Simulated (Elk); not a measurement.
Runs of Elk 11.2.3 (patched build) on LuN. It takes space group Fm-3m (No. 225, cubic). Conventional cell: a = 4.766 Å, b = 4.766 Å, c = 4.766 Å, α = 90.00°, β = 90.00°, γ = 90.00°. Around Lu (site symmetry m-3m) lie 6 N at 2.38 Å. N (site symmetry m-3m) has 6 Lu at 2.38 Å as nearest neighbours. 

| level | V0 of scaled cells (Å³/atom) | B0 (GPa) |
| --- | --- | --- |
| BLYP+D4 | (b) | (c) |
| BLYP | 13.96 | 161 |
| BLYP+D3(BJ) | 13.19 | 179 |
| BLYP+D3 | 13.24 | (a) |

Alike in all rows: task equation of state; potentials or basis APW+lo converged; no spin polarisation; cell as given; k mesh 8 × 8 × 8; smearing fermi-dirac 0.05 eV; rgkmax 10.

Q: Fill in the values left out.

A: (a) 175; (b) 13.36; (c) 172.

The BLYP+D4 equation of state behind this (2 atoms in its input) took 5.2 min (wall time) on 4 threads of Arm Neoverse N1. The host was shared with other jobs, which can slow a run.
